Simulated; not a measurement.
## Pressure coefficients of MnZn

```
Mn Zn
1.0
     3.07000    0.00000    0.00000
     0.00000    3.07000    0.00000
     0.00000    0.00000    3.07000
Mn Zn
1 1
Cartesian
  0.0000 0.0000 0.0000
  1.5350 1.5350 1.5350
```

Conventional cell: a = 3.070 Å, b = 3.070 Å, c = 3.070 Å, α = 90.00°, β = 90.00°, γ = 90.00°. Mn (atom 1) is surrounded by 8 Zn at 2.66 Å. Around Zn (atom 2) lie 8 Mn at 2.66 Å.

The geometry is COD entry 1522571, unchecked; take it as a test cell.

The magnetic state is the one reached from the start moments; no search over orders was made, so it needn't be the ground state.

These are results of DFT, PBE, all-electron LAPW, scalar-relativistic, not measurements.

Numerical set-up: a Γ-centred 13×13×13 k mesh, Fermi–Dirac smearing of 0.08 eV, basis error target 1 meV/atom, spin-polarised from start moments Mn1 4 μB.

The cell is scaled evenly with fractional coordinates held.

| V/V(cell) | P (GPa) | cell moment (μB) |
| --- | --- | --- |
| 0.9750 | -3.76 | 3.099 |
| 1.0000 | -5.04 | 3.222 |
| 1.0250 | -6.11 | 3.340 |
| 1.0500 | -7.11 | 3.445 |

(1) From the rows at 0.9750 and 1.0250, what is the bulk modulus at the cell's volume?

(2) How does the moment scale with volume?

(3) Predict the row at V/V(cell) = 0.9500. How far is a linear estimate of P off?

Results:

(1) B = −ΔP/Δln V = −[(-6.11) − (-3.76)]/0.05001 = 47.0 GPa. This is the modulus at -5.04 GPa, not at zero pressure.

(2) dln M/dln V = ln(3.340/3.099)/0.05001 = 1.5: expansion raises it.

(3) P = -2.18 GPa, moment 2.970 μB. The linear estimate P(cell) − B ln(V/V(cell)) = -2.63 GPa misses by 0.45 GPa, since the modulus grows under compression.

Run times: 5 timed runs behind this (inputs of 2 atoms) took 33 to 68 s of wall time each (median 52 s), on one thread (processor not recorded). Launch command: `dft run input.yaml --threads 1 --pin off --max-ram 3072MiB --backend cpu --events-out ev --progress --plain --runs-dir out`. The program was a development build.
